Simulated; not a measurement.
# SiC (F-43m):H_C, thermodynamic levels from a 54-atom cell

Wanted: the transition levels of a hydrogen on a lattice site in SiC (F-43m), from a cell of 54 host atoms with 1 C taken out and 1 H put in.

Main program and level: unnamed code; place-levels on r2SCAN runs: charge-transition levels and formation energies with image-charge correction and potential alignment at the atomic sites; PAW set soft_1.

The experiments to compare with:

“Insight into the structural, elastic and electronic properties of a new orthorhombic 6O-SiC polytype” (2020, pmc:7200658) quotes from earlier work for SiC, cubic 3C zincblende (literature value): band gap (indirect gap) 2.4 eV [literature value; measurement temperature and method not stated].

**1. The starting structure**

The cell holds 54 atoms: 27 Si, 26 C and 1 H. Cell: a = 9.242 Å, b = 9.242 Å, c = 9.242 Å, α = 60.0°, β = 60.0°, γ = 60.0°. It derives from SiC (space group F-43m). Nearest the centre at fractional (0.417, 0.417, 0.417): H28 at 0.00 Å, Si29 at 1.89 Å, Si33 at 1.89 Å, Si45 at 1.89 Å, Si27 at 1.89 Å, C46 at 3.08 Å, C34 at 3.08 Å, C16 at 3.08 Å.

Known beforehand: the electronic dielectric constant, 7.06, and the static one, 10.43, computed on the host (DFPT, PBEsol, on the r2SCAN cell), and a cell off the functional's own equilibrium shifts the ionic part.

The cell's shortest repeat is 9.2 Å.

**2. Charge states**

A transition level is the Fermi level at which two charge states cost the same, so each charge needs its own total energy, at its own relaxed structure.

Random displacements of about 0.05 Å break the site symmetry at the start, so that the relaxation can reach a distorted minimum if there is one. Forces are taken on a 2×2×2 shifted mesh. The cell holds 1 electron more than the neutral one, with a uniform background that keeps it neutral on the whole.

The sampling was tested on the host first: at the k-points planned (1x1x1 shifted 0.25 0.25 0.25) its energy lies 0.119 eV an atom from the dense-mesh value, so the final energies take a denser sampling.

One of the inputs; charge, spin and start change from state to state.

The input, qm1.relax/input.yaml:

```yaml
crystal:
  lattice:
    - [0.0, 6.53488873, 6.53488873]
    - [6.53488873, 0.0, 6.53488873]
    - [6.53488873, 6.53488873, 0.0]
  atoms:
    - { symbol: Si, position: [0.0, 0.0, 0.0] }
    - { symbol: C, position: [0.08333333, 0.08333333, 0.08333333] }
[... 7 atom lines left out ...]
    - { symbol: C, position: [0.08333333, 0.41666667, 0.41666667] }
[... 1 atom line left out ...]
    - { symbol: C, position: [0.08333333, 0.41666667, 0.75] }
[... 3 atom lines left out ...]
    - { symbol: C, position: [0.08333333, 0.75, 0.41666667] }
[... 5 atom lines left out ...]
    - { symbol: C, position: [0.41666667, 0.08333333, 0.41666667] }
[... 1 atom line left out ...]
    - { symbol: C, position: [0.41666667, 0.08333333, 0.75] }
[... 1 atom line left out ...]
    - { symbol: C, position: [0.41666667, 0.41666667, 0.08333333] }
    - { symbol: Si, position: [0.33333333, 0.33333333, 0.33333333] }
    - { symbol: H, position: [0.41666667, 0.41666667, 0.41666667] }
    - { symbol: Si, position: [0.33333333, 0.33333333, 0.66666667] }
    - { symbol: C, position: [0.41666667, 0.41666667, 0.75] }
[... 1 atom line left out ...]
    - { symbol: C, position: [0.41666667, 0.75, 0.08333333] }
    - { symbol: Si, position: [0.33333333, 0.66666667, 0.33333333] }
    - { symbol: C, position: [0.41666667, 0.75, 0.41666667] }
    - { symbol: Si, position: [0.33333333, 0.66666667, 0.66666667] }
[... 4 atom lines left out ...]
    - { symbol: C, position: [0.75, 0.08333333, 0.41666667] }
[... 3 atom lines left out ...]
    - { symbol: C, position: [0.75, 0.41666667, 0.08333333] }
    - { symbol: Si, position: [0.66666667, 0.33333333, 0.33333333] }
    - { symbol: C, position: [0.75, 0.41666667, 0.41666667] }
    - { symbol: Si, position: [0.66666667, 0.33333333, 0.66666667] }
[... 3 atom lines left out ...]
    - { symbol: Si, position: [0.66666667, 0.66666667, 0.33333333] }
[... 2 atom lines left out ...]
    - { symbol: C, position: [0.75, 0.75, 0.75] }
  host:
    repeats: [3, 3, 3]
    atoms:
      - { symbol: Si, position: [0.0, 0.0, 0.0] }
      - { symbol: C, position: [0.25, 0.25, 0.25] }
total_charge: -1
basis:
  ecutwfc: 500
  xc_grid: 2
hamiltonian:
  xc: r2scan
  pseudopotentials: { kind: paw, paw: { folder: soft_1 } }
kpoints:
  mp_grid: { grid: [2, 2, 2], shift: [0.5, 0.5, 0.5] }
scf:
  occupations: { method: fixed }
  max_iter: 100
output:
  forces: true
  charged_corrections:
    epsilon: 7.06
    static_epsilon: 10.43
    defect_position: [0.416667, 0.416667, 0.416667]
relax:
  f_tol: 0.02
  max_steps: 80
  random_displacement: { amplitude: 0.05, seed: 8309 }
checkpoint:
  write: "../qm1.relax.run"
  compress: false
  write_wavefunctions: true
  write_every: 100000
```

On the command line:

```bash
$ dft run input.yaml --threads 4 --pin off --max-ram 7536MiB --backend cpu --events-out ev --progress --plain --runs-dir out
```

The run of this state that the levels use, under r2SCAN:

The input, qm1.point/input.yaml:

```yaml
crystal:
  checkpoint: "../qm1.relax.run"
  host: checkpoint
total_charge: -1
basis:
  ecutwfc: 500
  xc_grid: 2
hamiltonian:
  xc: r2scan
  pseudopotentials: { kind: paw, paw: { folder: soft_1 } }
kpoints:
  mp_grid: { grid: [2, 2, 2], shift: [0.5, 0.5, 0.5] }
scf:
  occupations: { method: fixed }
  max_iter: 100
output:
  forces: true
  eigenvalues: true
  charged_corrections:
    epsilon: 7.06
    static_epsilon: 10.43
    defect_position: [0.416667, 0.416667, 0.416667]
  eigenstates: { localisation: true }
  populations: true
  band_densities: [{ bands: [v1, v1] }, { bands: [c1, c1] }]
  write_density: true
  write_potential: true
  volumetric_format: npy
  elf: true
checkpoint:
  read: "../qm1.relax.run"
  write: "../qm1.point.run"
  compress: false
  write_wavefunctions: false
  write_every: 100000
```

Relaxations under r2SCAN at a 2×2×2 shifted mesh; times on 4 threads of Intel Xeon Platinum 8259CL at 2.50GHz (Skylake/Cascade Lake), shared host:

| charge | moment (μB) | occupations | outcome | steps | largest displacement against the far atoms (Å) | time |
| --- | --- | --- | --- | --- | --- | --- |
| −1 | 0 | fixed | converged | 16 | 0.97 | 3.7 min |
| 0 | 1 | fixed | converged | 13 | 0.99 | 8.2 min |
| +1 | 0 | fixed | converged | 13 | 1.03 | 2.8 min |
| +2 | 1 | fixed | converged | 19 | 0.66 | 12 min |
| +3 | 0 | fixed | converged | 11 | 0.28 | 2.5 min |
| +4 | 1 | fixed | converged | 15 | 0.28 | 9 min |
| −1 | 2 | fixed | converged | 16 | 1.07 | 9.4 min |

Single points under r2SCAN at a 2×2×2 shifted mesh; times on 4 threads of Intel Xeon Platinum 8259CL at 2.50GHz (Skylake/Cascade Lake), shared host:

```
charge  moment (μB)  occupations    outcome  time
    −1            0        fixed  converged  17 s
     0            1        fixed  converged  39 s
    +1            0        fixed  converged  17 s
    +2            1        fixed  converged  37 s
    +3            0        fixed  converged  15 s
    +4            1        fixed  converged  37 s
    −1            2        fixed  converged  43 s
```

Distances (Å) from H28 to the nearest atoms after relaxation with r2SCAN:

| charge | moment (μB) | 1. | 2. | 3. | 4. | 5. | 6. |
| --- | --- | --- | --- | --- | --- | --- | --- |
| −1 | 0 | Si 1.60 | Si 1.61 | Si 2.48 | Si 2.48 | C 2.53 | C 2.53 |
| −1 | 2 | Si 1.55 | Si 1.58 | C 2.47 | C 2.47 | C 2.48 | C 2.49 |
| 0 | 1 | Si 1.62 | Si 1.62 | C 2.53 | C 2.53 | C 2.53 | C 2.53 |
| +1 | 0 | Si 1.63 | Si 1.64 | C 2.49 | C 2.50 | C 2.50 | C 2.50 |
| +2 | 1 | Si 1.73 | Si 1.74 | Si 2.53 | Si 2.54 | C 2.67 | C 2.67 |
| +3 | 0 | Si 1.81 | Si 2.25 | Si 2.26 | Si 2.26 | C 2.88 | C 2.88 |
| +4 | 1 | Si 1.79 | Si 2.26 | Si 2.26 | Si 2.26 | C 2.87 | C 2.87 |

(Continued in part 2 of 3.)

[Logs are printed without paths, hosts, clocks, repeated set-up lines and the standing remarks that a program may print on its own settings, such as how far it seeks lower states.]

[Hosts, paths, dates, database ids (printed as entryN), source tags and the programs' standing remarks are cut or masked in the printed files.]

[Where a table of states has a column of steps, it counts the stored structures, which are thinned; the runs took as many ionic steps or more.]

[A defect's name tells the site on which it was built; relaxed atoms can leave that site.]

[For some hosts the program warned that the k-mesh of the response run may be too coarse for force constants and the static dielectric constant; such warnings are not shown here.]
